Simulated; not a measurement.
**Relaxation path: P$_{2}$Pd**

DFT, LDA, PAW with the program's default frozen-core files, scalar-relativistic; a Γ-centred 6×6×5 k mesh, Fermi–Dirac smearing of 0.02 eV, no spin polarisation. The run relaxes cell and atoms at a target pressure of 0 GPa.

Command: `dft run input.yaml --threads 2 --pin off --max-ram 5120MiB --backend cpu --events-out ev --progress --plain --runs-dir out` It took 10 s on 2 threads of AMD EPYC 9R45 96-Core Processor (Zen 5), with other jobs on the host, peak memory 0.53 GiB.

PAW: frozen-core files, cutoff 420 eV; forces are relaxed below 0.005 eV/Å.

Each step lists its free energy a cell above the last geometry, the pressure, the cell vectors (Å), and Cartesian positions (Å) with forces (eV/Å).

The first step:

```
step 1  dF = 86.62 meV  P = -5.13 GPa
  cell 3.4450 -2.9287 0.0000  3.4450 2.9287 0.0000  -3.0908 0.0000 5.0035
  P 0.2482 0.7295 1.6711   0.2380 -0.2023 -0.1284
  P 5.0964 0.7295 0.8306   -0.2380 -0.2023 0.1284
  P -1.2972 -0.7295 4.1729   0.2380 0.2023 -0.1284
  P 3.5510 -0.7295 3.3324   -0.2380 0.2023 0.1284
  Pd 0.1771 -1.4644 2.5018   0.0000 0.0000 0.0000
  Pd 1.7225 1.4644 0.0000   0.0000 0.0000 0.0000
```

The PAW files were made under PBE.

**Question.** Where does the relaxation end, and by which steps?

**Answer.** After 6 geometries, with conventional a, b, c = 6.723, 5.814, 5.818 Å, at 16.057 Å³/atom (-4.58 % against the start) in space group C2/c, with a shortest distance of 2.202 Å. The further steps:
```
step 2  dF = 5.03 meV  P = 0.16 GPa
  cell 3.3704 -2.9066 -0.0454  3.3704 2.9066 -0.0454  -3.0898 0.0000 4.9407
  P 0.2507 0.7099 1.6328   -0.0022 0.0266 0.1118
  P 4.9452 0.7099 0.7467   0.0022 0.0266 -0.1118
  P -1.2943 -0.7099 4.1031   -0.0022 -0.0266 0.1118
  P 3.4003 -0.7099 3.2171   0.0022 -0.0266 -0.1118
  Pd 0.1403 -1.4533 2.4476   0.0000 0.0000 0.0000
  Pd 1.6852 1.4533 -0.0227   0.0000 0.0000 0.0000
step 3  dF = 0.31 meV  P = -0.05 GPa
  cell 3.3675 -2.9083 -0.0252  3.3675 2.9083 -0.0252  -3.0578 0.0000 4.9459
  P 0.2558 0.7099 1.6464   0.0247 0.0077 0.0306
  P 4.9504 0.7099 0.7762   -0.0247 0.0077 -0.0306
  P -1.2731 -0.7099 4.1193   0.0247 -0.0077 0.0306
  P 3.4215 -0.7099 3.2492   -0.0247 -0.0077 -0.0306
  Pd 0.1549 -1.4541 2.4604   0.0000 0.0000 0.0000
  Pd 1.6838 1.4541 -0.0126   0.0000 0.0000 0.0000
step 4  dF = 0.05 meV  P = 0.01 GPa
  cell 3.3633 -2.9061 -0.0250  3.3633 2.9061 -0.0250  -3.0538 0.0000 4.9526
  P 0.2568 0.7099 1.6498   0.0131 0.0019 0.0126
  P 4.9429 0.7099 0.7765   -0.0131 0.0019 -0.0126
  P -1.2701 -0.7099 4.1261   0.0131 -0.0019 0.0126
  P 3.4160 -0.7099 3.2528   -0.0131 -0.0019 -0.0126
  Pd 0.1547 -1.4530 2.4638   0.0000 0.0000 0.0000
  Pd 1.6816 1.4530 -0.0125   0.0000 0.0000 0.0000
step 5  dF = 0.01 meV  P = -0.01 GPa
  cell 3.3618 -2.9071 -0.0257  3.3618 2.9071 -0.0257  -3.0534 0.0000 4.9522
  P 0.2576 0.7099 1.6507   -0.0044 -0.0019 -0.0050
  P 4.9394 0.7099 0.7741   0.0044 -0.0019 0.0050
  P -1.2691 -0.7099 4.1268   -0.0044 0.0019 -0.0050
  P 3.4127 -0.7099 3.2502   0.0044 0.0019 0.0050
  Pd 0.1542 -1.4535 2.4633   0.0000 0.0000 0.0000
  Pd 1.6809 1.4535 -0.0128   0.0000 0.0000 0.0000
step 6  dF = 0.00 meV  P = 0.00 GPa
  cell 3.3616 -2.9068 -0.0257  3.3616 2.9068 -0.0257  -3.0532 0.0000 4.9529
  P 0.2574 0.7098 1.6506   -0.0002 0.0002 0.0002
  P 4.9393 0.7098 0.7745   0.0002 0.0002 -0.0002
  P -1.2692 -0.7098 4.1271   -0.0002 -0.0002 0.0002
  P 3.4126 -0.7098 3.2510   0.0002 -0.0002 -0.0002
  Pd 0.1542 -1.4534 2.4636   0.0000 0.0000 0.0000
  Pd 1.6808 1.4534 -0.0128   0.0000 0.0000 0.0000
step 7  dF = 1.27 meV  P = -0.01 GPa  (same geometry on a basis chosen anew; earlier energies don't compare to the last digit)
  cell 3.3616 -2.9068 -0.0257  3.3616 2.9068 -0.0257  -3.0532 0.0000 4.9529
  P 0.2574 0.7098 1.6506   -0.0001 0.0002 0.0003
  P 4.9393 0.7098 0.7745   0.0001 0.0002 -0.0003
  P -1.2692 -0.7098 4.1271   -0.0001 -0.0002 0.0003
  P 3.4126 -0.7098 3.2510   0.0001 -0.0002 -0.0003
  Pd 0.1542 -1.4534 2.4636   0.0000 0.0000 0.0000
  Pd 1.6808 1.4534 -0.0128   0.0000 0.0000 0.0000
```
